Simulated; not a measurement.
# TiTeSe (P3m1): further runs

Runs on TiTeSe. Level: PBEsol. Tasks: density of states, phonons, elastic constants.

All numbers are computed with an electronic-structure code; they aren't measurements. Logs are shortened: lines on timing, memory, paths and dates and some standing lists are left out, and cuts for length are marked.

## (1) The structure

The structure is trigonal, space group P3m1 (No. 156). The conventional cell has a = 3.685 Å, b = 3.685 Å, c = 6.635 Å, α = 90.00°, β = 90.00°, γ = 120.00°. Te (site symmetry 3m) has 3 Ti at 2.79 Å as nearest neighbours. Se (site symmetry 3m) is surrounded by 3 Ti at 2.54 Å. Ti (site symmetry 3m) is surrounded by 3 Se at 2.54 Å and 3 Te at 2.79 Å.

The cell comes from a database or a generator and needn't be the stable form of this composition.

## (2) Density of states, PBEsol

File input.yaml:

```yaml
crystal:
  lattice:
    - [3.6851279116, 0.0, 0.0]
    - [-1.8425639558, 3.1914143876, 0.0]
    - [0.0, 0.0, 6.6347506049]
  atoms:
    - { symbol: Te, position: [0.6666666667, 0.3333333333, 0.25166794] }
    - { symbol: Se, position: [0.3333333333, 0.6666666667, 0.76961768] }
    - { symbol: Ti, position: [0.0, 0.0, 0.97871539] }
kpoints:
  mp_grid: { grid: [8, 8, 4] }
scf:
  occupations: { method: fermi_dirac, width: 0.05 }
hamiltonian:
  xc: pbesol
  pseudopotentials: { kind: all_electron, datasets: crystal }
output:
  forces: true
  stress: true
  eigenvalues: true
  dos: { projected: false, de: 0.1, e_range: [-20, 10] }
```

Potentials or basis: all-electron PAW datasets made for the crystal.

Run with:

```sh
$ dft run input.yaml --threads 2 --pin off --max-ram 8192MiB --backend cpu --events-out ev --progress --plain --runs-dir out
```

The program printed:

```text
Warning: RAYON_NUM_THREADS=2 ignored (pool sized by the plan → 2); use --threads N
hamiltonian.pseudopotentials.datasets: crystal makes datasets for this crystal and solves the spheres of its atoms anew in each pass: cutoff 320.0 eV, the density's 1280.0 eV; for an error of 0.50 meV an atom under PBE, 1.5 meV for the cell; an energy difference from a run of another recipe may be off by several times the error for the cell, under r2SCAN by more, where some 0.1 meV an atom stays at smaller errors; Ti in spheres of 1.159 Å, 12 of its electrons in bands; Se in spheres of 1.376 Å, 16 of its electrons in bands; Te in spheres of 1.376 Å, 16 of its electrons in bands
Engine: dft, aarch64-unknown-linux-gnu
Pseudopotentials: kind: all_electron
Pseudopotential: Te, paw, valence charge 16, recommended cutoff 320 eV (normal), crystal/all_electron/pbesol/scalar/gaussian/Te, Koelling and Harmon's equation, gaussian nucleus
Pseudopotential: Se, paw, valence charge 16, recommended cutoff 320 eV (normal), crystal/all_electron/pbesol/scalar/gaussian/Se, Koelling and Harmon's equation, gaussian nucleus
Pseudopotential: Ti, paw, valence charge 12, recommended cutoff 320 eV (normal), crystal/all_electron/pbesol/scalar/gaussian/Ti, Koelling and Harmon's equation, gaussian nucleus
Functional definition: PBEsol
  exchange = pbesol_x
  correlation = pbesol_c
Crystal: 3 atoms, lattice volume = 78.030 Å³
Basis set: ecut = 320 eV, 1015 PW (Γ), exchange–correlation on 48×48×80 points (8 copies of the dense FFT grid, shifted against one another)
Bands: 27, of which v1, the nominal top of the filled ones, is band 22 counted from 1 (21 counted from 0)
Symmetry: 6 space group operations
Space group: P3m1 (ITA 156), of the structure as read, at distance tolerance 4.3e-5 Å
k-points: 35 of 256 (time reversal used)
Non-local potential: Te, projectors of the file, l = 0: 1, l = 1: 1, l = 2: 2
Non-local potential: Se, projectors of the file, l = 0: 1, l = 1: 1, l = 2: 3
Non-local potential: Ti, projectors of the file, l = 0: 2, l = 1: 2, l = 2: 2
PAW form: soft (Blöchl's): semilocal exchange-correlation on the pseudo side does not see the compensation charge
PAW one-centre angular grid: Te, 590 points (default); XC on its mesh's 1857 points in the sphere
PAW one-centre angular grid: Se, 590 points (default); XC on its mesh's 1903 points in the sphere
PAW one-centre angular grid: Ti, 590 points (default); XC on its mesh's 1895 points in the sphere
Initial density: superposition of atomic densities (neutral atoms: chi_scale 0, normalization atom)
Initial wavefunctions: pseudopotential atomic-orbital guess
Functional: x = pbesol(κ = 0.804, μ = 0.12345679012345678), c = pbesol(β = 0.046)
iter 1 solved again at ethr=3.69e-3 eV; its pass at ethr=1.00e-1 eV (dr2=1.62e0 eV) is discarded
SCF iter   1: F=—  HF=-274097.457940 eV  |F-HF|=—  |Δ(HF+E_count)|=         —  Δρ=3.83e-2  dr2=1.50e0  ethr=3.69e-3  ⟨swp⟩=3.6  Hψ=4578  notcnv=0
preconditioner: auto → LDOS  [metal: Δε(μ)=0.088 eV  Ē_g=7.010 eV  σ=0.050 eV  W_gap=0.40  n_scr=22 (ndim 8)  ℏωp=16.8 eV  f_vac=0.031  D(μ)=0.88/eV (n_scr^D=2)  β→1.0]
SCF iter   2: F=—  HF=-274097.552526 eV  |F-HF|=—  |Δ(HF+E_count)|=   9.46e-2  Δρ=2.64e-2  dr2=1.72e0  ethr=3.41e-3  ⟨swp⟩=4.1  Hψ=2815  notcnv=0  defer=1
iter 3 solved again at ethr=3.35e-4 eV; its pass at ethr=3.41e-3 eV (dr2=1.47e-1 eV) is discarded
SCF iter   3: F=—  HF=-274097.124800 eV  |F-HF|=—  |Δ(HF+E_count)|=   4.28e-1  Δρ=7.77e-3  dr2=1.49e-1  ethr=3.35e-4  ⟨swp⟩=2.2  Hψ=4434  notcnv=0
SCF iter   4: F=—  HF=-274097.091472 eV  |F-HF|=—  |Δ(HF+E_count)|=   3.33e-2  Δρ=3.10e-3  dr2=1.06e-2  ethr=3.35e-4  ⟨swp⟩=3.0  Hψ=2209  notcnv=0
SCF iter   5: F=—  HF=-274097.092775 eV  |F-HF|=—  |Δ(HF+E_count)|=   1.30e-3  Δρ=5.77e-4  dr2=1.82e-4  ethr=2.40e-5  ⟨swp⟩=3.0  Hψ=2082  notcnv=0
SCF iter   6: F=—  HF=-274097.092896 eV  |F-HF|=—  |Δ(HF+E_count)|=   1.20e-4  Δρ=1.94e-4  dr2=1.78e-5  ethr=4.15e-7  ⟨swp⟩=3.0  Hψ=2344  notcnv=0
SCF iter   7: F=—  HF=-274097.092912 eV  |F-HF|=—  |Δ(HF+E_count)|=   1.64e-5  Δρ=7.23e-5  dr2=2.96e-6  ethr=4.03e-8  ⟨swp⟩=3.0  Hψ=2021  notcnv=0
SCF iter   8: F=—  HF=-274097.092917 eV  |F-HF|=—  |Δ(HF+E_count)|=   4.71e-6  Δρ=4.63e-5  dr2=2.45e-6  ethr=6.72e-9  ⟨swp⟩=3.2  Hψ=2135  notcnv=0
SCF iter   9: F=—  HF=-274097.092916 eV  |F-HF|=—  |Δ(HF+E_count)|=   7.41e-7  Δρ=8.38e-6  dr2=5.92e-8  ethr=5.58e-9  ⟨swp⟩=3.0  Hψ=1946  notcnv=0
SCF iter  10: F=-274097.092916 eV  HF=-274097.092916 eV  |F-HF|=4.34e-8  |Δ(HF+E_count)|=   2.31e-8  Δρ=5.01e-6  dr2=3.31e-8  ethr=1.35e-10  ⟨swp⟩=3.5  Hψ=2325  notcnv=0
SCF 1 converged in 10 iterations: F = -274097.092916 eV  dr2 = 3.31e-8
  Residual-converged pass: ⟨swp⟩=4.0  Hψ=2094  notcnv=0  max |occ|·‖R‖ = 6.4e-6 eV (tolerance 6.5e-6 eV)  dr2=3.35e-8  dr2_onsite=2.25e-8  max |Δocc| = 6.3e-10
SCF converged after 10 iterations
Free energy (F): -274097.092916 eV
Harris-Foulkes:  -274097.092916 eV  (|F-HF|=4.34e-8)
Internal energy: -274097.083367 eV  (E = F + TS)
E sigma→0 (E₀):  -274097.088141 eV
Entropy (-TS):   -0.009548 eV (-3.183 meV/atom)
Past the cutoff: the bands carry plane waves up to 1.75 times it, of which those up to 1.5 times it add -0.000459 eV an atom, each by itself; the spheres take 0.000355 eV an atom off the energy for waves past 1.75 times it
By the cutoff:   a pressure is off by up to 0.007 GPa (1.2 times the spheres' own share and the shells' term, over an atom's volume, and 0.004 GPa: a bound that held against runs at twice the plane waves)
Past the cutoffs: a stress includes 0.0022 GPa for waves and charges beyond them, in addition to the slope of what the spheres take
In the spheres:  the bands' charges fall short by 3.3e-7 e at most (sound up to 1e-3)
Fermi energy:    10.021553 eV
--- Per-component energies (eV) ---
  E_band       = -792.408739
  E_kinetic    = 446.705059
  E_local      = -4328.218842  (includes V_loc(G=0)·N_el)
  E_nonlocal   = -1598.252546
  E_hartree    = 2070.968044
  E_xc         = -231.489121
  E_vxc        = -299.515789  (∫ρ·V_xc dr)
  E_paw        = -279567.816279  (= ΣΔE_a)
  E_vpaw       = -12457.121999  (= ΣTr[D̂ρ^β])
  E_ewald      = -4191.035883
  E_smearing   = -0.009548  (= −TS)
  E_closure    = 13302.056200  (closes the sum)
  Σ components = -274097.092916   (vs F -274097.092916, Δ=0.00e0)
  The terms above E_closure are by the made datasets' own strengths, without shells solved beside the bands.
--- Forces (eV/Å), atoms counted from 1 ---
  atom   1  Te     0.00000000     0.00000000    -0.00892828
  atom   2  Se     0.00000000    -0.00000000     0.10300599
  atom   3  Ti     0.00000000    -0.00000000    -0.09412570
  max |Σ_I F_I| component: 4.80e-5 eV/Å
--- Stress (GPa, compression-positive) ---
       -3.264684       0.000000       0.000000
        0.000000      -3.264684      -0.000000
        0.000000      -0.000000      -1.444649
  P = ⅓ Tr σ = -2.6580 GPa (-26.580 kbar)
--- Band table (eV; the first three rows and the last of 35) ---
  k-point 0: bands = ["-47.3363", "-37.4487", "-37.4487", "-37.4430", "-37.4400", "-37.4400", "-26.3222", "-26.3222", "-26.2764", "-26.2764", "-26.2582", "-23.6809", "-23.6809", "-23.6576", "-3.4261", "-1.4874", "5.0327", "7.6804", "7.6804", "9.5398", "10.3728", "10.3728", "10.8622", "10.9349"]
  k-point 1: bands = ["-47.3363", "-37.4487", "-37.4487", "-37.4430", "-37.4400", "-37.4400", "-26.3222", "-26.3222", "-26.2764", "-26.2764", "-26.2582", "-23.6809", "-23.6809", "-23.6576", "-3.3852", "-1.5841", "5.4587", "7.6898", "7.6898", "8.6359", "10.3696", "10.3696", "10.8778", "10.8778"]
  k-point 2: bands = ["-47.3363", "-37.4487", "-37.4487", "-37.4430", "-37.4400", "-37.4400", "-26.3222", "-26.3222", "-26.2764", "-26.2764", "-26.2582", "-23.6809", "-23.6809", "-23.6576", "-3.3407", "-1.6821", "6.1453", "7.6303", "7.6993", "7.6993", "10.3665", "10.3665", "10.8233", "10.8233"]
  k-point 34: bands = ["-47.3320", "-37.4487", "-37.4481", "-37.4424", "-37.4397", "-37.4394", "-26.3181", "-26.3131", "-26.2813", "-26.2794", "-26.2517", "-23.7302", "-23.7131", "-23.6378", "-2.4422", "-0.1660", "5.5746", "5.9198", "6.6000", "7.1673", "8.0113", "8.1932", "10.7362", "11.1395"]
```

dos.tsv:

```text
# E-E_F[eV]	g_bin_mean(E)[states/eV]	N(E)
# format = dft-dos/2
# fermi_ev = 10.021553
# fermi_mp_grid = 8 8 4
# fermi_mp_shift = 0 0 0
# levels_not_solved_further = solved_sites
# tetrahedron_fermi_ev = 10.102880
# levels_read_in_place: this table is built on the levels of the run's own state as they stand, and no solve holds the run's band table (levels_not_solved_further names the reason, in the words of bands.not_solved_further in the JSON report). Each level is converged only as far as the self-consistency loop (at a density that was read, or that a workflow's scf step handed on, the one solve at it), or a further solve at its close, took it, and the bands are not shown to hold every level, so a level may be missing and a value may be a higher level than its place says. The run's notice product_built_on_unsolved_table says the same. The notice band_table_not_solved_further in this run's record says why the table was not solved and what to do about it.
# g_bin_mean(E): the states in a bin one row spacing wide, centred on E, divided by that spacing. States that the method places at a single energy (under output.dos.method: tetrahedron, those of a tetrahedron whose four corners have one energy) are counted whole in the row whose bin holds that energy (on the edge of two bins, in the lower row). The sum of g_bin_mean over a run of rows, times the row spacing, is the number of states from half a spacing under the first of them to half a spacing over the last (a plain sum, not the trapezoid rule).
-20.000000	0.000000e0	2.800000e1
-19.900000	0.000000e0	2.800000e1
-19.800000	0.000000e0	2.800000e1
-19.700000	0.000000e0	2.800000e1
-19.600000	0.000000e0	2.800000e1
-19.500000	0.000000e0	2.800000e1
[... 293 lines left out ...]
9.900000	0.000000e0	5.400000e1
10.000000	0.000000e0	5.400000e1
```

Wall time 16 s (2 threads of Arm Neoverse V1, shared host); peak memory 0.77 GiB.

What came out:

* Free energy: -274097.0929 eV
* Pressure: -2.7 GPa
* Largest force: 0.103 eV/Å
* Band gap on the k mesh: none (metal or under the smearing width)

Forces on the atoms (eV/Å):
```
Te   0.000  0.000 -0.009
Se   0.000  0.000  0.103
Ti   0.000  0.000 -0.094
```

Stress tensor (GPa, compression positive):
```
-3.26  0.00  0.00
 0.00 -3.26  0.00
 0.00  0.00 -1.44
```

Levels at points of the mesh, in eV from the Fermi level:
```
             k point  band 19  band 20  band 21  band 22  band 23  band 24
  (0.00, 0.00, 0.00)    -2.34    -0.48     0.35     0.35     0.84     0.91
 (0.00, 0.00, -0.50)    -2.32    -2.32     0.34     0.34     0.80     0.80
 (0.00, -0.50, 0.00)    -2.77    -2.40    -2.22    -0.94     0.10     1.14
(0.00, -0.50, -0.50)    -2.56    -2.46    -1.45    -0.78    -0.06     1.14
```

States per cell in windows of 0.5 eV (zero at the Fermi level; states under -8 eV left out):
```
from (eV)  total
     -8.0   0.00
     -7.5   0.00
     -7.0   0.00
     -6.5   0.00
     -6.0   0.00
     -5.5   0.00
     -5.0   0.56
     -4.5   1.49
     -4.0   1.34
     -3.5   0.87
     -3.0   1.80
     -2.5   1.87
     -2.0   1.46
     -1.5   1.31
     -1.0   0.91
     -0.5   0.31
      0.0   0.91
      0.5   1.18
      1.0   3.46
      1.5   0.53
      2.0   0.70
      2.5   1.58
      3.0   1.71
      3.5   0.00
      4.0   0.00
      4.5   0.00
      5.0   0.00
      5.5   0.00
      6.0   0.00
      6.5   0.00
      7.0   0.00
      7.5   0.00
```

Caveat: the program warned that the printed levels may be off, so bands, gaps and densities of states are rough; this functional lacks dispersion, which binds the layers, so the pressure and a relaxed spacing across them are unreliable. The run has no spin-orbit coupling, so splittings on Te are missing.

(Continued in part 2 of 2.)
